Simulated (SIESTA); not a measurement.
CuO:

```
Cu O
1.0
     4.16094    0.00000    0.00000
     0.00000    4.16094    0.00000
     0.00000    0.00000    3.88764
Cu O
3 3
Direct
  0.50000 0.00000 0.50000
  0.00000 0.50000 0.50000
  0.00000 0.00000 0.00000
  0.00000 0.00000 0.50000
  0.50000 0.00000 0.00000
  0.00000 0.50000 0.00000
```

Measurements of this composition are mostly on another form, of space group No. 15.

Base run:

* Program: SIESTA 5.4.2
* Functional: PBEsol
* Potentials or basis: PseudoDojo 0.4 standard (PBEsol files)
* Basis: DZP (energy shift 0.003 Ry; two zetas on semicore shells)
* Grid cutoff: 800 Ry
* Energy shift: 0.003 Ry
* k mesh: 5 × 5 × 5
* Occupations: fermi-dirac, width 0.05 eV
* Spin: no spin polarisation

Its results: band gap on the k mesh none (metal or under the smearing width); pressure -3.4 GPa.

Task: The run is repeated on the same cell with these changes: functional from PBEsol to LDA; potentials or basis from PseudoDojo 0.4 standard (PBEsol files) to PseudoDojo 0.4 standard (LDA files). What comes out?

Result: Band gap on the k mesh none (metal or under the smearing width); pressure -9.2 GPa.

Caveats: short orbitals over semicore shells can move pressures by several GPa; the basis of atomic orbitals isn't converged, which shifts pressures, moduli and gaps; an odd number of electrons without spin polarisation forces a metal; a magnetic or distorted state may lie lower; the run has no spin polarisation; semilocal functionals often make such compounds metallic where correlation or magnetic order opens a gap, which also shifts bond lengths.

Wall time of the runs with 6 atoms in the input: LDA single point, 86 s; PBEsol single point, 93 s. They ran on one thread of AMD EPYC 7R32 (Zen 2). This isn't a like-for-like benchmark. The hosts were shared with other jobs.
